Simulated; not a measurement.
Si2Mo:

```xyz
3
Lattice="-1.6000 1.6000 3.9305 1.6000 -1.6000 3.9305 1.6000 1.6000 -3.9305" Properties=species:S:1:pos:R:3 pbc="T T T"
Mo    0.0000    0.0000    0.0000
Si    0.0000    0.0000    5.2433
Si    0.0000    0.0000    2.6177
```

Base run:

```yaml
Program: an electronic-structure code
Functional: LDA
Potentials_or_basis: all-electron LAPW, scalar-relativistic
Cutoff: 205 eV (chosen from the basis error)
Basis_error_allowed: 0.002 eV/atom
k_mesh: 12 × 12 × 12
Occupations: fermi-dirac, width 0.05 eV
Spin: no spin polarisation
```

Its results: pressure -6.1 GPa; largest force 0.375 eV/Å.

After a change of settings the same cell gave: pressure -1.4 GPa; largest force 0.356 eV/Å. Which change was it?
A. functional from LDA to r2SCAN
B. functional from LDA to PBEsol
C. functional from LDA to PBE

A.

Cost: 4 timed runs behind this (inputs of 3 atoms) needed 22 to 26 s of wall time each, on 2 threads of Arm Neoverse V2. The hosts were shared with other jobs. The program was a development build.
